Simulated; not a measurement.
Two states of Ni3Sn2S2

```yaml
crystal:
  lattice:
    - [5.49126, 0.00000, 0.00000]
    - [2.68900, 4.78782, 0.00000]
    - [2.68900, 1.57384, 4.52175]
  atoms:
    - { symbol: Sn, position: [0.50000, 0.50000, 0.50000] }
    - { symbol: S, position: [0.21500, 0.21500, 0.21500] }
    - { symbol: S, position: [0.78500, 0.78500, 0.78500] }
    - { symbol: Sn, position: [0.00000, 0.00000, 0.00000] }
    - { symbol: Ni, position: [0.00000, 0.50000, 0.50000] }
    - { symbol: Ni, position: [0.50000, 0.00000, 0.50000] }
    - { symbol: Ni, position: [0.50000, 0.50000, 0.00000] }
```

The numbers come from plane-wave PAW DFT: r2SCAN, with U_eff = 2.06 eV on Ni d (all-electron-ortho-atomic projectors), 500 eV, 5×5×5 Γ-centred k points, fermi-dirac occupations (width 0.1 eV). Nothing was relaxed. The cell carries a charge of +1 e on a uniform background.

State A: Ni5 up, Ni6 up, Ni7 up (collinear spin). State B: no moments (no spin polarisation).

Task: Which state is lower, and how do they differ?

Result: State A is lower by 26.3 meV an atom at zero smearing; in free energy at this smearing B lies +21.7 meV an atom from A.

```csv
state,free energy (meV/atom),largest moment in a small sphere (μB),net moment (μB/cell),gap on mesh (eV),pressure (GPa),largest force (eV/Å)
A,0.0,0.54,1.36,metal,n/a,1.18
B,21.7,0.00,0.00,metal,n/a,1.59
```

Origin: a database entry at a rescaled volume. Caveats: another magnetic order, which this cell may not hold, can open a gap; charged cell with a uniform background; odd electron count without spin polarisation, so a magnetic state may lie lower; atoms or cell far from equilibrium.

Of two timed runs behind this (inputs of 7 atoms), the shorter took 96 s of wall time and the longer 2.8 min, on one thread (processor not recorded). The program was a development build.
